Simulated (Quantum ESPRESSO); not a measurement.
Crystal: WO3.

```
W O
1.0
     3.80620    0.00000    0.00000
     0.00000    3.80620    0.00000
     0.00000    0.00000    3.80620
W O
1 3
Direct
  0.00000 0.00000 0.00000
  0.50000 0.00000 0.00000
  0.00000 0.50000 0.00000
  0.00000 0.00000 0.50000
```

The cell comes from a database or a generator and needn't be the stable form of this composition.

Base run:

```yaml
Program: Quantum ESPRESSO 7.5
Functional: WC
Potentials_or_basis: GBRV 1.5 PBE
Cutoff: 762 eV
Density_cutoff: 6095 eV
k_mesh: 6 × 6 × 6, shifted
Occupations: fermi-dirac, width 0.05 eV
Spin: no spin polarisation
```

Its results: pressure 1.9 GPa; electronic dielectric tensor (diagonal) 8.68.

**Question.** After a change of settings the same cell gave: pressure 11.0 GPa; electronic dielectric tensor (diagonal) 8.34. Which change was it?
A. functional from WC to PBEsol; potentials or basis from GBRV 1.5 PBE to GBRV 1.5 PBEsol
B. functional from WC to BLYP
C. functional from WC to AM05
D. functional from WC to LDA; potentials or basis from GBRV 1.5 PBE to GBRV 1.5 LDA

**Answer.** B.

BLYP binds less tightly than WC, so the same cell stands under more pressure.

Caveats: the potentials were made for another functional, which shifts forces and pressure; the cell is more than 3 GPa from zero pressure, which shifts response properties (some runs).

Time and hardware: 5 timed runs behind this (inputs of 4 atoms) needed 3.4 to 3.9 min of wall time each (median 3.6 min), on one thread of Arm Neoverse V2. The hosts were shared, so the times are rough.
